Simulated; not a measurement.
**Ga2Pt: Boltzmann equation against the high-temperature formula (computed with an electronic-structure code)**

Space group Fm-3m (No. 225), 3 atoms in the cell of the first input below: a = 4.248 Å, b = 4.248 Å, c = 4.248 Å, α = 60.00°, β = 60.00°, γ = 60.00°.

The structure is a measured one, not always of the ambient phase, relaxed without spin–orbit coupling to zero pressure (pressure 0.0 GPa with this functional, without spin–orbit coupling). Functional: PBE.

Input:

```yaml
crystal:
  lattice:
    - [0.0, 3.0034901763, 3.0034901763]
    - [3.0034901763, 0.0, 3.0034901763]
    - [3.0034901763, 3.0034901763, 0.0]
  atoms:
    - { symbol: Ga, position: [0.25, 0.25, 0.25] }
    - { symbol: Ga, position: [0.75, 0.75, 0.75] }
    - { symbol: Pt, position: [0.0, 0.0, 0.0] }
basis:
  ecutwfc: 420
  ecutrho_ratio: 4
kpoints:
  mp_grid: { grid: [10, 10, 10] }
hamiltonian:
  xc: pbe
scf:
  occupations: { method: methfessel_paxton, width: 0.2 }
output: {}
phonons:
  supercell: [2, 2, 2]
  qpath:
    path:
      - [[0.0, 0.0, 0.0], [0.5, 0.0, 0.5], [0.625, 0.25, 0.625]]
      - [[0.375, 0.375, 0.75], [0.0, 0.0, 0.0], [0.5, 0.5, 0.5], [0.5, 0.25, 0.75], [0.5, 0.0, 0.5]]
    npoints: 6
  electrical_resistivity: { mesh: [20, 20, 20], temperatures: [50, 100, 200, 300, 500] }
  superconductivity: { mesh: [20, 20, 20], eliashberg_equations: false }
```

```bash
dft run input.yaml --threads 8 --pin off --max-ram 15360MiB --backend cpu --events-out ev --progress --plain --runs-dir out
```

Time: 49 s on 8 threads of AMD EPYC 9R45 96-Core Processor (Zen 5), on a shared host, peak memory 4.7 GiB.

λ_tr,xx from the finest mesh down: 0.678, 0.672, 0.626. The next coarser mesh moves the resistivity at 300 K by 6 % along the axis that moves most.

The run gives λ_tr,xx = 0.678 and a Drude plasma energy ħω_p,xx = 7.89 eV.

Q: Estimate the resistivity along x at 300 K from the high-temperature formula.

A: ħ/τ = 2π λ_tr k_B T = 0.1101 eV and ρ = 1/(ε0 ω_p² τ) = 13.15 μΩ cm. The Boltzmann solution gives 12.81 μΩ cm, so the estimate is 3 % high, which is less than the mesh moves the solution along x.

```json
{"T (K)": "50", "ρ_xx (μΩ cm)": "1.30", "ρ_zz (μΩ cm)": "1.30", "formula, xx": "2.19", "R_H, field along x, y or z (10⁻¹¹ m³/C)": "19.9"}
{"T (K)": "100", "ρ_xx (μΩ cm)": "3.70", "ρ_zz (μΩ cm)": "3.70", "formula, xx": "4.38", "R_H, field along x, y or z (10⁻¹¹ m³/C)": "17.7"}
{"T (K)": "200", "ρ_xx (μΩ cm)": "8.34", "ρ_zz (μΩ cm)": "8.34", "formula, xx": "8.77", "R_H, field along x, y or z (10⁻¹¹ m³/C)": "16.7"}
{"T (K)": "300", "ρ_xx (μΩ cm)": "12.81", "ρ_zz (μΩ cm)": "12.81", "formula, xx": "13.15", "R_H, field along x, y or z (10⁻¹¹ m³/C)": "16.5"}
{"T (K)": "500", "ρ_xx (μΩ cm)": "21.65", "ρ_zz (μΩ cm)": "21.65", "formula, xx": "21.92", "R_H, field along x, y or z (10⁻¹¹ m³/C)": "16.4"}
```

At 300 K the next coarser mesh moves R_H by up to 1 %.

At 50 K the solution is 0.59 times the linear formula, and at 500 K 0.99 times. The formula is meant for temperatures above the phonon energies and for bands that vary little within k_B T.

Caveats: melting below the highest temperature wasn't checked; no spin-orbit coupling, which matters for these elements; not converged in the fine mesh; small supercell, couplings not converged in it.

The linear formula overestimates the resistivity at every temperature listed, but the gap closes steadily on warming, from 2.19 against 1.30 μΩ cm at 50 K to near agreement at 500 K. The reason is the quantum freezing-out of phonons: the formula gives every mode its classical thermal population, whereas at low temperature the stiffer modes are barely excited and scatter few electrons. Once most modes are populated, scattering becomes nearly elastic and grows in proportion to temperature. The equal xx and zz values follow from cubic symmetry.

The Hall coefficient falls from 19.9 to 16.4 in the units listed and almost levels off. A relaxation time uniform over the Fermi surface would largely cancel from it, so this drift suggests that scattering varies between electronic states, most strongly when only low-energy phonons are active. Its positive sign points to dominant hole-like curvature, though in a metal with several bands it doesn't give a carrier count. Agreement at high temperature supports the formula as an approximation, but doesn't independently test the coupling strength, which enters both results.
